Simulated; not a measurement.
Sn: the effect of functional

Crystal: Sn.

```
Sn
1.0
    -2.94014    2.94014    1.59930
     2.94014   -2.94014    1.59930
     2.94014    2.94014   -1.59930
Sn
2
Direct
  0.00000 0.00000 0.00000
  0.75000 0.25000 0.50000
```

Alike in all runs:

| Property | Result |
| --- | --- |
| Program | unnamed code |
| Task | band structure |
| Potentials or basis | all-electron LAPW, scalar-relativistic |
| Cutoff | 208 eV (chosen from the basis error) |
| Basis error allowed | 0.001 eV/atom |
| k mesh | 9 × 9 × 9 |
| Occupations | fermi-dirac, width 0.05 eV |
| Spin | no spin polarisation |

```tsv
functional	pressure (GPa)
PBEsol	?
LDA	-2.8
r2SCAN	-0.1
```

Problem. What does the run with functional PBEsol give?

Solution. Pressure -1.4 GPa.

Runs at the PBE level aren't shown here.

Timing: 3 timed runs behind this (inputs of 2 atoms) took 21 to 26 s of wall time each, on one thread of Arm Neoverse V1 or Arm Neoverse V2. The hosts were shared, so the times are rough. The program was a development build.
